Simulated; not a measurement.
A plane-wave DFT run (scalar-relativistic PAW potentials unless the input names others): input and command.

```yaml
crystal:
  lattice:
    - [2.9489728361, 0.0, 0.0]
    - [0.0, 2.9489728361, 0.0]
    - [0.0, 0.0, 3.3841868734]
  atoms:
    - { symbol: Ti, position: [0.5, 0.5, 0.5] }
    - { symbol: Rh, position: [0.0, 0.0, 0.0] }
basis:
  ecutwfc: 500
kpoints:
  mp_grid: { grid: [7, 7, 6] }
hamiltonian:
  xc: r2scan
scf:
  occupations: { method: methfessel_paxton, width: 0.05 }
output:
  forces: true
  eigenvalues: true
  stress: true
```

```bash
dft run input.yaml --threads 1 --pin off --max-ram 1331MiB --backend cpu --events-out ev --progress --plain --runs-dir out
```

Abridged log:
```
Pseudopotentials: kind: paw
Pseudopotential: Ti, paw, valence charge 12, recommended cutoff 500 eV (meta_gga)
Pseudopotential: Rh, paw, valence charge 17, recommended cutoff 500 eV (meta_gga)
Functional definition: r2SCAN
Crystal: 2 atoms, lattice volume = 29.430 Å³
Basis set: ecut = 500 eV, 733 PW (Γ), exchange–correlation on 96×96×100 points (64 copies of the dense FFT grid, shifted against one another)
Bands: 19, of which v1, the nominal top of the filled ones, is band 15 counted from 1 (14 counted from 0)
Symmetry: 16 space group operations
Space group: P4/mmm (ITA 123), of the structure as read, at distance tolerance 3.1e-5 Å
k-points: 40 of 294
Initial density: superposition of atomic densities (neutral atoms: chi_scale 0, normalization atom), corrected by the library's trained network
Initial wavefunctions: pseudopotential atomic-orbital guess
Functional: x = r2scan, c = r2scan; τ floored in thin density (d = 2e-4 eV/Å³)
SCF iter   1: F=—  HF=-8921.239268 eV  |F-HF|=—  |Δ(HF+E_count)|=         —  Δρ=2.78e-2  dr2=3.77e-1  dr2_τ=2.84e-2  ethr=1.77e-3  ⟨swp⟩=4.7  Hψ=3028  notcnv=0
SCF iter   2: F=—  HF=-8921.236634 eV  |F-HF|=—  |Δ(HF+E_count)|=   2.63e-3  S|Δr|=    0.00e0  Δρ=2.03e-2  dr2=1.35e-1  dr2_τ=2.76e-2  ethr=1.30e-3  ⟨swp⟩=2.0  Hψ=1233  notcnv=0  defer=12
SCF iter   3: F=—  HF=-8921.229195 eV  |F-HF|=—  |Δ(HF+E_count)|=   7.44e-3  S|Δr|=    0.00e0  Δρ=3.67e-3  dr2=2.93e-3  dr2_τ=1.76e-4  ethr=4.64e-4  ⟨swp⟩=2.1  Hψ=996  notcnv=0  defer=12
SCF iter   4: F=—  HF=-8921.230150 eV  |F-HF|=—  |Δ(HF+E_count)|=   9.55e-4  S|Δr|=    0.00e0  Δρ=3.94e-3  dr2=5.08e-3  dr2_τ=4.34e-4  ethr=1.01e-5  ⟨swp⟩=2.0  Hψ=1153  notcnv=0  defer=12
SCF iter   5: F=—  HF=-8921.229976 eV  |F-HF|=—  |Δ(HF+E_count)|=   1.74e-4  S|Δr|=    0.00e0  Δρ=4.37e-4  dr2=2.04e-5  dr2_τ=3.94e-6  ethr=1.01e-5  ⟨swp⟩=2.4  Hψ=1163  notcnv=0  defer=12
SCF iter   6: F=—  HF=-8921.229992 eV  |F-HF|=—  |Δ(HF+E_count)|=   1.54e-5  S|Δr|=    0.00e0  Δρ=8.73e-5  dr2=1.51e-6  dr2_τ=2.13e-7  ethr=7.04e-8  ⟨swp⟩=2.2  Hψ=1254  notcnv=0  defer=12
SCF iter   7: F=-8921.229992 eV  HF=-8921.229992 eV  |F-HF|=1.49e-8  |Δ(HF+E_count)|=   4.56e-7  S|Δr|=    0.00e0  Δρ=1.49e-5  dr2=2.82e-8  dr2_τ=2.41e-9  ethr=3.45e-10  ⟨swp⟩=4.2  Hψ=3159  notcnv=0
SCF 1 converged in 7 iterations: F = -8921.229992 eV  dr2 = 2.82e-8
SCF converged after 7 iterations
Stability not checked: this state was not tested for a lower state beside it, because cold or Methfessel-Paxton smearing, or corrected tetrahedra, fill the levels in a way that the test cannot read (fill_not_monotonic; see scf.lower_state_search)
Free energy (F): -8921.229992 eV
Harris-Foulkes:  -8921.229992 eV  (|F-HF|=1.49e-8)
Internal energy: -8921.229551 eV  (E = F + TS)
E sigma→0 (E₀):  -8921.229882 eV
Entropy (-TS):   -0.000441 eV (-0.221 meV/atom)
Fermi energy:    18.823743 eV
--- Forces (eV/Å), atoms counted from 1 ---
  atom   1  Ti     0.00000000     0.00000000     0.00000000
  atom   2  Rh     0.00000000     0.00000000     0.00000000
--- Stress (GPa, compression-positive) ---
        0.977003       0.000000       0.000000
        0.000000       0.977003       0.000000
        0.000000       0.000000      -2.573320
  P = ⅓ Tr σ = -0.2064 GPa (-2.064 kbar)
```

Apart from outputs, empty bands and the relaxation, which only the reference makes, the input differs from a reference run on usual settings in scf.occupations.method: "gaussian" → "methfessel_paxton"; scf.occupations.width: 0.1 → 0.05; kpoints.mp_grid.grid: [14, 14, 12] → [7, 7, 6]. The reference, at the same geometry, ended its own course with pressure 0.00 GPa, largest force 0.000 eV/Å, no gap on the mesh. This run converged in 7 SCF iterations with an energy at zero smearing 2.19 meV/atom above the reference's, pressure -0.21 GPa, largest force 0.000 eV/Å, no gap on the mesh. Its k mesh is looser than usual, and the result moved.

Timing: of two timed runs behind this (inputs of 2 atoms), the shorter needed 6.7 s of wall time and the longer 97 s, on one thread of Arm Neoverse V2 (where recorded). Among them: r2SCAN cell relaxation, 97 s. Some hosts were shared with other jobs. The program was a development build.
